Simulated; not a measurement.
Simulated. Plane-wave DFT: natural occupations of the f shells on orthogonalised atomic orbitals at the end of the run, rising, by spin; atoms or cell relaxed as the task says.

```
cell
1.0
     0.0000    5.0365   -8.5065
     0.0000    5.0365    8.5065
    12.5720    0.0000    0.0000
Nd Sr I
1 7 16
Direct
  0.0611 0.1889 0.1689
  0.5611 0.6889 0.1689
  0.0611 0.6889 0.3311
  0.5611 0.1889 0.3311
  0.9389 0.3111 0.6689
  0.4389 0.8111 0.6689
  0.9389 0.8111 0.8311
  0.4389 0.3111 0.8311
  0.9378 0.3122 0.3929
  0.4378 0.8122 0.3929
  0.6870 0.5630 0.3733
  0.1870 0.0630 0.3733
  0.1870 0.5630 0.1267
  0.6870 0.0630 0.1267
  0.8130 0.4370 0.8733
  0.3130 0.9370 0.8733
  0.0622 0.1878 0.8929
  0.5622 0.6878 0.8929
  0.9378 0.8122 0.1071
  0.4378 0.3122 0.1071
  0.3130 0.4370 0.6267
  0.8130 0.9370 0.6267
  0.0622 0.6878 0.6071
  0.5622 0.1878 0.6071
```

Starting moments (μB): Nd 4; others 0.

cell charge: 0 e
spin: collinear
scf start: searched state
lower state search: off
functional: PBE
wave cutoff: 420 eV
k mesh: 2, 2, 2
k shift: 0.5, 0.5, 0.5 mesh steps
gaussian smearing: 0.02 eV
task: relax atoms

Results:

| shell atom | shell element | shell spin | shell occupation 1 (e) | shell occupation 2 (e) | shell occupation 3 (e) | shell occupation 4 (e) | shell occupation 5 (e) | shell occupation 6 (e) | shell occupation 7 (e) |
| --- | --- | --- | --- | --- | --- | --- | --- | --- | --- |
| 1 | Nd | up | 0 | 0.01 | 0.01 | 0.98 | 0.98 | 0.98 | 0.99 |
| 1 | Nd | down | 0 | 0 | 0 | 0.01 | 0.01 | 0.01 | 0.01 |

Caveats: 4f shell without a U, which puts 4f levels too near the Fermi level; occupations loosely converged; open f or d shells may hold a state above the lowest; the supercell is small; state may not be the lowest; a known weakness of the program can leave open 4f or 5f shells on a higher state.

Time and hardware: 5 timed runs behind this took 6.1 s to 5.5 min of wall time each (median 75 s), on 8 threads of Arm Neoverse V1. For example: PBE single point (24 atoms), 6.1 s; PBE cell relaxation (12 atoms), 64 s; PBE relaxation (24 atoms), 5.5 min; PBE phonon run, 5.5 min. Launch command: `dft run input.yaml --threads 8 --pin off --max-ram 14336MiB --backend cpu --events-out ev --progress --plain --runs-dir out`. This isn't a like-for-like benchmark. The hosts were shared with other jobs. The program was a development build.
